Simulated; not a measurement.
**Computed Hubbard U of CoCl2 under several protocols (linear response)**

```cif
data_structure
_symmetry_space_group_name_H-M 'P 1'
_symmetry_Int_Tables_number 1
_cell_length_a 6.0917
_cell_length_b 6.0917
_cell_length_c 6.0917
_cell_angle_alpha 34.056
_cell_angle_beta 34.056
_cell_angle_gamma 34.056
_cell_volume 63.20
loop_
_atom_site_label
_atom_site_type_symbol
_atom_site_fract_x
_atom_site_fract_y
_atom_site_fract_z
_atom_site_occupancy
Co1 Co 0.00000 0.00000 0.00000 1
Cl1 Cl 0.25606 0.25606 0.25606 1
Cl2 Cl 0.74394 0.74394 0.74394 1
```

Plane waves and PAW, scalar-relativistic (no spin–orbit coupling), 6×6×6 k-mesh, space group R-3m; spin: collinear, parallel start. U acts on the Co 3d shell and is computed by perturbation theory on the q mesh given, once or until it repeats.

Problem. What U results, and how much does the protocol matter?

Solution. 
```csv
functional,mode,start,q mesh,projectors,cutoff (eV),U (eV),occupation in the last response cycle,gap with U,largest moment with U (μB)
PBE,one shot,U = 0,2×2×2,all electron orthogonalised atomic,420,Co 3d: 5.52,7.44,3.54 eV,2.68
PBE,self-consistent,Co 3.3 eV,2×2×2,all electron orthogonalised atomic,420,Co 3d: 4.81,7.28,3.23 eV,2.66
PBE,one shot,U = 0,3×3×3,all electron orthogonalised atomic,420,Co 3d: 5.51,7.44,3.54 eV,2.68
PBEsol,one shot,Co 3.3 eV,2×2×2,all electron orthogonalised atomic,420,Co 3d: 5.08,7.34,3.19 eV,2.66
PBE,one shot,U = 0,2×2×2,all electron atomic,420,Co 3d: 4.83,7.60,3.02 eV,2.66
```

With all else alike, changing the q mesh from 2×2×2 to 3×3×3 moves U by -0.01 eV; changing the projectors from all electron orthogonalised atomic to all electron atomic moves U by -0.69 eV. The values for Co 3d spread over 0.7 eV, so a U holds for its own projectors and protocol alone.

Caveats: only parallel moments were run, and the real order may differ, which changes gaps; state of the open shells carried from another run.

Cost: 5 timed runs behind this (inputs of 3 atoms) took 39 to 99 s of wall time each (median 46 s), on 4 threads of Arm Neoverse V1. Launch command: `dft run input.yaml --threads 4 --pin off --max-ram 6144MiB --backend cpu --events-out ev --progress --plain --runs-dir out`. The hosts were shared, and the program was a development build.
